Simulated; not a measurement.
# TaRu: the cost of one run

Computed with an electronic-structure code (DFT r2SCAN, scalar-relativistic, plane waves, PAW, unless a step's input says otherwise).

1 further run of the same task is left out (set aside as unsound or not needed).

**1. The system as given**

The structure is cubic, space group Pm-3m (No. 221). The conventional cell has a = 3.155 Å, b = 3.155 Å, c = 3.155 Å, α = 90.00°, β = 90.00°, γ = 90.00°. Around Ta (site symmetry m-3m) lie 8 Ru at 2.73 Å. Ru (site symmetry m-3m) is surrounded by 8 Ta at 2.73 Å.

Coordinates:

```
CELL_PARAMETERS angstrom
3.15486 0.00000 0.00000
0.00000 3.15486 0.00000
0.00000 0.00000 3.15486
ATOMIC_POSITIONS crystal
Ta 0.50000 0.50000 0.50000
Ru 0.00000 0.00000 0.00000
```

It is the result of an earlier relaxation at this level (volume 15.70 Å³/atom; gap on the mesh: none (metal)).

**2. Electronic structure at the relaxed geometry**

The input, input.yaml:

```yaml
crystal:
  lattice:
    - [3.1548630375, 0.0, 0.0]
    - [0.0, 3.1548630375, 0.0]
    - [0.0, 0.0, 3.1548630375]
  atoms:
    - { symbol: Ta, position: [0.5, 0.5, 0.5] }
    - { symbol: Ru, position: [0.0, 0.0, 0.0] }
basis:
  ecutwfc: 500
kpoints:
  mp_grid: { grid: [14, 14, 14] }
  band_path:
    path:
      - [[0.0, 0.0, 0.0], [0.0, 0.5, 0.0], [0.5, 0.5, 0.0], [0.0, 0.0, 0.0], [0.5, 0.5, 0.5], [0.0, 0.5, 0.0]]
      - [[0.5, 0.5, 0.5], [0.5, 0.5, 0.0]]
    npoints: 14
hamiltonian:
  xc: r2scan
scf:
  occupations: { method: gaussian, width: 0.1 }
  n_extra_bands: 6
output:
  forces: true
  stress: true
  eigenvalues: true
  populations: true
  dos: { projected: true, de: 0.02, nscf_kmesh: { grid: [21, 21, 21] } }
  bader: true
  write_density: true
  write_potential: true
  elf: true
  volumetric_format: npy
```

On the command line:

```sh
dft run input.yaml --threads 1 --pin off --max-ram 2560MiB --backend cpu --events-out ev --progress --plain --runs-dir out
```

Q: Estimate wall time and peak memory on 1 thread of Intel Xeon Platinum 8259CL at 2.50GHz (Skylake/Cascade Lake), shared host.

About 49 s, with a peak of 0.51 GiB.
